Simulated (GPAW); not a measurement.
ScAs:

```
As Sc
1.0
     0.00000    2.73200    2.73200
     2.73200    0.00000    2.73200
     2.73200    2.73200    0.00000
As Sc
1 1
Direct
  0.50000 0.50000 0.50000
  0.00000 0.00000 0.00000
```

```yaml
Program: GPAW 26.7.0
Task: relaxation of cell and atoms
Functional: RPBE
Dispersion: D4
Potentials_or_basis: the program's PAW data sets (release 1.2.1) made for this functional
Cutoff: 600 eV
Basis: pw
k_mesh: 8 × 8 × 8
Occupations: fermi-dirac, width 0.05 eV
Spin: no spin polarisation
```

At the start: pressure -2.6 GPa; volume 20.39 Å³/atom.

Problem. How do energy, volume and symmetry change on relaxing?

Solution. Over 3 steps the energy falls by 5.0 meV/atom and the volume is 19.78 Å³/atom (-3.0 %); space group Fm-3m (No. 225, to 0.05 Å).

Step by step:
| step | energy change (eV) | largest force (eV/Å) | pressure (GPa) | volume (Å³) |
| --- | --- | --- | --- | --- |
| 1 | 0.0000 | 0.0000 | -2.62 | 40.78 |
| 2 | -0.0042 | 0.0000 | -2.03 | 40.49 |
| 3 | -0.0099 | 0.0000 | 0.06 | 39.55 |

Final structure:
```cif
data_structure
_symmetry_space_group_name_H-M 'P 1'
_symmetry_Int_Tables_number 1
_cell_length_a 3.8243
_cell_length_b 3.8243
_cell_length_c 3.8243
_cell_angle_alpha 60.000
_cell_angle_beta 60.000
_cell_angle_gamma 60.000
_cell_volume 39.55
loop_
_atom_site_label
_atom_site_type_symbol
_atom_site_fract_x
_atom_site_fract_y
_atom_site_fract_z
_atom_site_occupancy
As1 As 0.50000 0.50000 0.50000 1
Sc1 Sc 0.00000 0.00000 0.00000 1
```

Caveat: the real-space grid changes only in steps as the cell moves; pairwise dispersion overbinds metals, which lowers pressure and volume.

Run time: the RPBE+D4 cell relaxation behind this (2 atoms in its input) took 90 s on one thread of Arm Neoverse V1. The host was shared, so the time is rough.
